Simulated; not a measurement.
## Mn₃Rh

```
Mn Rh
1.0
     3.81330    0.00000    0.00000
     0.00000    3.81330    0.00000
     0.00000    0.00000    3.81330
Mn Rh
3 1
Direct
  0.00000 0.50000 0.50000
  0.50000 0.00000 0.50000
  0.50000 0.50000 0.00000
  0.00000 0.00000 0.00000
```

Atom numbers follow the list: Mn1, Mn2, Mn3, Rh4.

The cell comes from COD entry 1523211, which wasn't checked; take it as a given geometry.

Runs of this kind can end on a higher state of the open shell or of the magnetic order, so this needn't be the ground state of the method.

Levels of theory: DFT, PBE, all-electron LAPW, scalar-relativistic; DFT, PBE, PAW with the program's default frozen-core files, scalar-relativistic; DFT, PBE, all-electron PAW with datasets made for the crystal, scalar-relativistic.

For LAPW: a Γ-centred 9×9×9 k mesh, Fermi–Dirac smearing of 0.05 eV, basis error target 1 meV/atom, spin-polarised from start moments Mn1 4, Mn2 4, Mn3 4 μB. PAW takes a cutoff of 420 eV at this cell. The crystal-made all-electron datasets (AE datasets) take a cutoff of 260 eV at this cell. The runs share mesh, smearing and spin set-up. Values come from LAPW unless marked.

```json
{
 "Moments in the spheres": "Mn1 2.83, Rh4 0.10 μB",
 "Bader charges (from the PAW run)": "Mn1 +0.33, Rh4 -0.98 e",
 "Löwdin charges (with 0.70 e of the cell spilling out of the atomic basis, so their sizes and signs hang on that basis)": "Mn1 0.33, Rh4 -0.30 e",
 "Band gap": "none: bands cross the Fermi level, a metal",
 "Contact hyperfine fields (crystal-made datasets)": "Mn1 -27.0, Rh4 -59.7 T, core polarisation included, positive along the moment of the spin-up electrons",
 "Moment of the cell": "8.62 μB",
 "Volume per atom": "93.5 bohr³"
}
```

Q: Pressure at this cell: what does the calculation give?

A: -7.71 GPa.

Q: Density of states at the Fermi level (0.2 eV bin): what does the calculation give?

A: 6.26 states/eV per cell.

Run times: 3 timed runs behind this (inputs of 4 atoms) took 46 s to 1.9 min of wall time each, on one thread (processor not recorded). The program was a development build.
